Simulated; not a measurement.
**MnPd3: the effect of functional**

MnPd3:

```
Pd Mn
1.0
     1.42309    0.82162    8.77331
    -1.42309    0.82162    8.77331
     0.00000   -1.64324    8.77331
Pd Mn
3 1
Direct
  0.74482 0.74482 0.74482
  0.50000 0.50000 0.50000
  0.25518 0.25518 0.25518
  0.00000 0.00000 0.00000
```

The cell comes from a database or a generator and needn't be the stable form of this composition.

Alike in all runs:

| Property | Result |
| --- | --- |
| Program | unnamed code |
| Task | band structure |
| Potentials or basis | all-electron LAPW, scalar-relativistic |
| Cutoff | 259 eV (chosen from the basis error) |
| Basis error allowed | 0.002 eV/atom |
| k mesh | 11 × 11 × 11 |
| Occupations | fermi-dirac, width 0.05 eV |
| Spin | collinear spin, ferromagnetic start |
| Starting moments | [0.0, 0.0, 0.0, 4.0] μB |

Problem. One run gave: pressure -15.0 GPa; moment 4.33 μB; largest force 0.04 eV/Å. Which functional did it use?
A. PBEsol
B. LDA
C. r2SCAN

Solution. B.

```csv
functional,pressure (GPa),moment (μB),largest force (eV/Å)
PBEsol,-9.2,4.49,0.05
LDA,-15.0,4.33,0.04
r2SCAN,-3.1,4.91,0.13
```

Wall-clock times with 4 atoms in the input: LDA band structure, 2 min; PBEsol band structure, 2.1 min; r2SCAN band structure, 2.5 min. They ran on 4 threads of Arm Neoverse V2. The times give a sense of scale, and aren't a controlled comparison. The hosts were shared, so the times are rough. The program was a development build.
